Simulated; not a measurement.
# TiSe2: stress in a strained cell, part 2 of 2

Aim: deform TiSe2 (equal xx and yy strain of +2 %) and compute stress, forces and field gradients with LAPW, PAW and all-electron datasets made for the crystal.

DFT PBEsol; a database cell (COD). «Crystal datasets» are all-electron PAW datasets made for this crystal. Earlier steps stand in the parts before.

**5. Datasets made for this crystal**

A COD entry behind a cell of this session may itself be a prediction, so a difference from it is no test against experiment.

The input, input.yaml:

```yaml
crystal:
  lattice:
    - [3.6067218427, 0.0, 0.0]
    - [-1.8033609214, 3.1235127402, 0.0]
    - [0.0, 0.0, 6.004]
  atoms:
    - { symbol: Ti, position: [0.0, 0.0, 0.0] }
    - { symbol: Se, position: [0.3333333333, 0.6666666667, 0.2552] }
    - { symbol: Se, position: [0.6666666667, 0.3333333333, 0.7448] }
kpoints:
  mp_grid: { grid: [12, 12, 6] }
scf:
  occupations: { method: fermi_dirac, width: 0.03 }
hamiltonian:
  xc: pbesol
  pseudopotentials: { kind: all_electron, datasets: crystal }
output:
  forces: true
  stress: true
  eigenvalues: true
  efg: { contact_densities: true }
```

Run with:

```console
dft run input.yaml --threads 1 --pin off --max-ram 6144MiB --backend cpu --events-out ev --progress --plain --runs-dir out
```

Standard output:

```text
hamiltonian.pseudopotentials.datasets: crystal makes datasets for this crystal and solves the spheres of its atoms anew in each pass: cutoff 220.0 eV, the density's 1100.0 eV; for an error of 0.50 meV an atom under PBE, 1.5 meV for the cell; an energy difference from a run of another recipe may be off by several times the error for the cell, under r2SCAN by more, where some 0.1 meV an atom stays at smaller errors; Ti in spheres of 1.376 Å, 4 of its electrons in bands, 8 on its site; Se in spheres of 1.207 Å, 6 of its electrons in bands, 10 on its site; only band paths and densities of states list, in semicore columns, the levels of the semicore shells that are solved separately: 3s of Ti, 3p of Ti, 3d of Se
Engine: dft
Pseudopotentials: kind: all_electron
Pseudopotential: Ti, paw, valence charge 12, recommended cutoff 220 eV (normal), Koelling and Harmon's equation, gaussian nucleus
Pseudopotential: Se, paw, valence charge 16, recommended cutoff 220 eV (normal), Koelling and Harmon's equation, gaussian nucleus
Functional definition: PBEsol
  exchange = pbesol_x
  correlation = pbesol_c
Crystal: 3 atoms, lattice volume = 67.639 Å³
Basis set: ecut = 220 eV, 537 PW (Γ), exchange–correlation on 40×40×72 points (8 copies of the dense FFT grid, shifted against one another)
Bands: 12, of which v1, the nominal top of the filled ones, is band 8 counted from 1 (7 counted from 0)
Symmetry: 12 space group operations
Space group: P-3m1 (ITA 164), of the structure as read, at distance tolerance 4.1e-5 Å
k-points: 100 of 864
Non-local potential: Ti, projectors of the file, l = 0: 1, l = 1: 1, l = 2: 2
Non-local potential: Se, projectors of the file, l = 0: 1, l = 1: 1
PAW form: soft (Blöchl's): semilocal exchange-correlation on the pseudo side does not see the compensation charge
PAW one-centre angular grid: Ti, 590 points (default); XC on its mesh's 1951 points in the sphere
PAW one-centre angular grid: Se, 110 points (default); XC on its mesh's 1859 points in the sphere
Initial density: superposition of atomic densities (neutral atoms: chi_scale 0, normalization atom)
Initial wavefunctions: pseudopotential atomic-orbital guess
Functional: x = pbesol(κ = 0.804, μ = 0.12345679012345678), c = pbesol(β = 0.046)
iter 1 solved again at ethr=1.52e-2 eV; its pass at ethr=1.00e-1 eV (dr2=2.43e0 eV) is discarded
SCF iter   1: F=—  HF=-155372.990851 eV  |F-HF|=—  |Δ(HF+E_count)|=         —  Δρ=5.34e-2  dr2=2.53e0  ethr=1.52e-2  ⟨swp⟩=2.0  Hψ=6489  notcnv=0
preconditioner: auto → none  [insulator: Δε(μ)=0.171 eV  Ē_g=7.240 eV  σ=0.030 eV  W_gap=0.89  n_scr=10 (ndim 8)  ℏωp=18.1 eV  f_vac=0.000  D(μ)=0.03/eV (n_scr^D=0)  ε∞_Penn≈7.2]
SCF iter   2: F=—  HF=-155374.106722 eV  |F-HF|=—  |Δ(HF+E_count)|=    1.12e0  Δρ=1.27e-1  dr2=2.20e1  ethr=1.52e-2  ⟨swp⟩=4.0  Hψ=3978  notcnv=0  recentre
SCF iter   3: F=—  HF=-155372.814481 eV  |F-HF|=—  |Δ(HF+E_count)|=    1.29e0  Δρ=4.53e-2  dr2=2.09e0  ethr=1.52e-2  ⟨swp⟩=4.1  Hψ=3698  notcnv=0
SCF iter   4: F=—  HF=-155372.547206 eV  |F-HF|=—  |Δ(HF+E_count)|=   2.67e-1  Δρ=2.03e-2  dr2=3.59e-1  ethr=1.31e-2  ⟨swp⟩=2.0  Hψ=2400  notcnv=0
SCF iter   5: F=—  HF=-155372.603462 eV  |F-HF|=—  |Δ(HF+E_count)|=   5.63e-2  Δρ=2.28e-2  dr2=6.77e-1  ethr=2.24e-3  ⟨swp⟩=4.0  Hψ=3588  notcnv=0
SCF iter   6: F=—  HF=-155372.555753 eV  |F-HF|=—  |Δ(HF+E_count)|=   4.77e-2  Δρ=1.37e-2  dr2=2.42e-1  ethr=2.24e-3  ⟨swp⟩=2.0  Hψ=2400  notcnv=0
iter 7 solved again at ethr=7.30e-5 eV; its pass at ethr=1.51e-3 eV (dr2=1.17e-2 eV) is discarded
SCF iter   7: F=—  HF=-155372.538837 eV  |F-HF|=—  |Δ(HF+E_count)|=   1.69e-2  Δρ=2.82e-3  dr2=8.17e-3  ethr=7.30e-5  ⟨swp⟩=3.4  Hψ=5958  notcnv=0  defer=2
eigensolver tolerance schedule: the retry pair's looser diagonalisation over-reported the residual by 0.43 of it (diagonalisation noise at 0.46 of the residual, at the tolerance the schedule requests for it); recorded, not acted on — ethr = c·dr2/N_el stays at c = 1.0e-1
SCF iter   8: F=—  HF=-155372.538128 eV  |F-HF|=—  |Δ(HF+E_count)|=   7.09e-4  Δρ=1.69e-3  dr2=3.26e-3  ethr=5.10e-5  ⟨swp⟩=2.0  Hψ=2396  notcnv=0
SCF iter   9: F=—  HF=-155372.537815 eV  |F-HF|=—  |Δ(HF+E_count)|=   3.13e-4  Δρ=2.29e-4  dr2=7.58e-5  ethr=2.04e-5  ⟨swp⟩=3.0  Hψ=2837  notcnv=0  defer=3
SCF iter  10: F=—  HF=-155372.537870 eV  |F-HF|=—  |Δ(HF+E_count)|=   5.43e-5  Δρ=1.64e-4  dr2=4.10e-5  ethr=4.74e-7  ⟨swp⟩=4.1  Hψ=2846  notcnv=0
SCF iter  11: F=—  HF=-155372.537865 eV  |F-HF|=—  |Δ(HF+E_count)|=   4.72e-6  Δρ=3.90e-5  dr2=1.85e-6  ethr=2.57e-7  ⟨swp⟩=2.0  Hψ=2025  notcnv=0
SCF iter  12: F=—  HF=-155372.537865 eV  |F-HF|=—  |Δ(HF+E_count)|=   1.92e-7  Δρ=9.63e-6  dr2=1.40e-7  ethr=1.15e-8  ⟨swp⟩=4.0  Hψ=2435  notcnv=0
SCF iter  13: F=-155372.537865 eV  HF=-155372.537865 eV  |F-HF|=4.37e-9  |Δ(HF+E_count)|=   1.34e-8  Δρ=2.24e-6  dr2=5.61e-9  ethr=8.73e-10  ⟨swp⟩=2.8  Hψ=2166  notcnv=0
SCF 1 converged in 13 iterations: F = -155372.537855 eV  dr2 = 5.61e-9
  Residual-converged pass: ⟨swp⟩=4.6  Hψ=3610  notcnv=0  max |occ|·‖R‖ = 6.4e-6 eV (tolerance 6.5e-6 eV)  dr2=6.53e-9  dr2_onsite=1.73e-9  max |Δocc| = 9.1e-10
SCF converged after 13 iterations
Free energy (F): -155372.537855 eV
Harris-Foulkes:  -155372.537855 eV  (|F-HF|=4.37e-9)
Internal energy: -155372.535812 eV  (E = F + TS)
E sigma→0 (E₀):  -155372.536833 eV
Entropy (-TS):   -0.002043 eV (-0.681 meV/atom)
Past the cutoff: the bands carry plane waves up to 1.75 times it, of which those up to 1.5 times it add -0.000465 eV an atom, each by itself; the spheres take 0.000158 eV an atom off the energy for waves past 1.75 times it
By the cutoff:   a pressure is off by up to 0.006 GPa (1.2 times the spheres' own share and the shells' term, over an atom's volume, and 0.004 GPa: a bound that held against runs at twice the plane waves)
Past the cutoffs: a stress includes 0.0021 GPa for waves and charges beyond them, in addition to the slope of what the spheres take
In the spheres:  the bands' charges fall short by 4.3e-7 e at most (sound up to 1e-3), those of shells solved beside the bands by 4.1e-7 e (sound up to 5e-4)
Fermi energy:    9.503660 eV
--- Per-component energies (eV) ---
  The terms above E_closure are by the made datasets' own strengths, without shells solved beside the bands.
--- Forces (eV/Å), atoms counted from 1 ---
  atom   1  Ti     0.00000000     0.00000000     0.00000000
  atom   2  Se    -0.00000000    -0.00000000    -0.37727298
  atom   3  Se    -0.00000000     0.00000000     0.37727298
  max |Σ_I F_I| component: 9.25e-18 eV/Å
--- Stress (GPa, compression-positive) ---
       -5.968420       0.000000       0.000000
       -0.000000      -5.968420       0.000000
        0.000000       0.000000      -3.418947
  P = ⅓ Tr σ = -5.1186 GPa (-51.186 kbar)
  It holds what live shells' own plane waves past their cutoff add
--- PAW observables at the nuclei: V_zz in 10²¹ V/m², potentials from the cell's mean, atoms counted from 1 ---
  atom   1  Ti V_zz =    -2.220749   η = 0.0000   by run symmetry: allowed
            electrostatic potential = -2524.207812 V   contact ρ = 56685.232288 e/Å³
  atom   2  Se V_zz =    -2.219337   η = 0.0000   by run symmetry: allowed
            electrostatic potential = -4708.863600 V   contact ρ = 262469.803637 e/Å³
  atom   3  Se V_zz =    -2.219337   η = 0.0000   by run symmetry: allowed
            electrostatic potential = -4708.863600 V   contact ρ = 262469.803637 e/Å³
--- Band table (eV; the first three rows and the last of 100) ---
  k-point 0: bands = ["-4.2630", "-2.8787", "4.3351", "7.1789", "7.1789", "9.7591", "9.8533", "9.8533", "9.8872", "9.8872"]
  k-point 1: bands = ["-4.1982", "-2.9876", "4.5901", "7.1931", "7.1931", "9.0027", "9.7927", "9.7927", "9.8859", "9.8859"]
  k-point 2: bands = ["-4.0233", "-3.2469", "5.2665", "7.2226", "7.2226", "7.8499", "9.6826", "9.6826", "9.8773", "9.8773"]
  k-point 99: bands = ["-2.6447", "-2.6447", "5.3494", "5.3494", "5.8081", "6.4802", "7.5275", "7.5275", "10.4466", "10.6573"]
```

It took 20 s on 1 thread of Arm Neoverse V2, shared host; peak memory 0.64 GiB.

In short: pressure -5.12 GPa; no gap; largest force 0.377 eV/Å; Vzz Ti1 -2.22 (η = 0.00), Se2 -2.22 (η = 0.00) (10²¹ V/m²).

**6. Stress and forces compared**

Stress (GPa, compression positive):

```tsv
method	xx	yy	zz	yz	xz	xy
LAPW	-5.96	-5.96	-3.42	0.00	0.00	0.00
PAW	-5.96	-5.96	-3.41	0.00	0.00	0.00
crystal datasets	-5.97	-5.97	-3.42	0.00	0.00	0.00
```

Forces (eV/Å):

```tsv
atom	LAPW x	LAPW y	LAPW z	PAW x	PAW y	PAW z	crystal datasets x	crystal datasets y	crystal datasets z
Ti1	0.000	0.000	0.000	0.000	0.000	0.000	0.000	0.000	0.000
Se2	0.000	0.000	-0.377	0.000	0.000	-0.377	0.000	0.000	-0.377
Se3	0.000	0.000	0.377	0.000	0.000	0.377	0.000	0.000	0.377
```

```
          method  pressure (GPa)  largest force (eV/Å)  Vzz Ti1 (10²¹ V/m²)  Vzz Se2 (10²¹ V/m²)  SCF cycles, all passes
            LAPW           -5.11                 0.377                    –                    –                       9
             PAW           -5.11                 0.377                -2.23                -2.17                       6
crystal datasets           -5.12                 0.377                -2.22                -2.22                      13
```

**7. Outcome**

What follows sums up all 2 parts.

| quantity | value |
| --- | --- |
| pressure | LAPW -5.11, PAW -5.11, crystal datasets -5.12 GPa |
| largest shear or deviatoric stress (LAPW) | 1.70 GPa |

What this shows: The largest part of the stress beyond the pressure is 1.70 GPa in size, in the zz component; the atoms are carried along and not relaxed. No run of the undeformed cell stands beside it, so the pressure holds what the given cell had before the change. PAW: stress within 0.01 GPa of LAPW, forces within 1 meV/Å. Crystal datasets: stress within 0.01 GPa of LAPW, forces within 1 meV/Å.
